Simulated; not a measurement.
**Pd: equation of state with PBEsol**

Crystal: Pd.

```
Pd
1.0
     2.78367    0.00000    0.00000
    -1.39183    2.41072    0.00000
     0.00000    0.00000    4.62889
Pd
2
Direct
  0.33333 0.66667 0.25000
  0.66667 0.33333 0.75000
```

This isn't the form of Pd at room conditions, which is fcc.

```json
{
  "Program": "unnamed code",
  "Task": "equation of state",
  "Functional": "PBEsol",
  "Potentials or basis": "all-electron LAPW, scalar-relativistic",
  "Basis error allowed": "0.001 eV/atom",
  "k mesh": "11 × 11 × 6",
  "Occupations": "fermi-dirac, width 0.05 eV",
  "Spin": "no spin polarisation"
}
```

| Quantity | Value |
| --- | --- |
| Equilibrium volume | 14.62 Å³/atom (rough: see the caveat) |
| Bulk modulus at fixed shape and positions | 203 GPa (rough) |

Energy against volume, from the lowest point:
| volume (Å³/atom) | energy (meV/atom) |
| --- | --- |
| 14.600 | 0.00 |
| 14.910 | 3.55 |
| 15.221 | 14.43 |
| 15.531 | 31.68 |
| 15.842 | 54.46 |
| 16.153 | 82.02 |
| 16.463 | 113.70 |

All runs of the series together: 2.5 min on 1 thread of Intel(R) Xeon(R) Processor @ 2.70GHz (shared host).

Caveat: the minimum lies near or beyond the end of the volumes run; the cell was scaled at fixed shape and fractional positions, which overstates the stiffness of a crystal with free parameters, most of all of layers and chains.
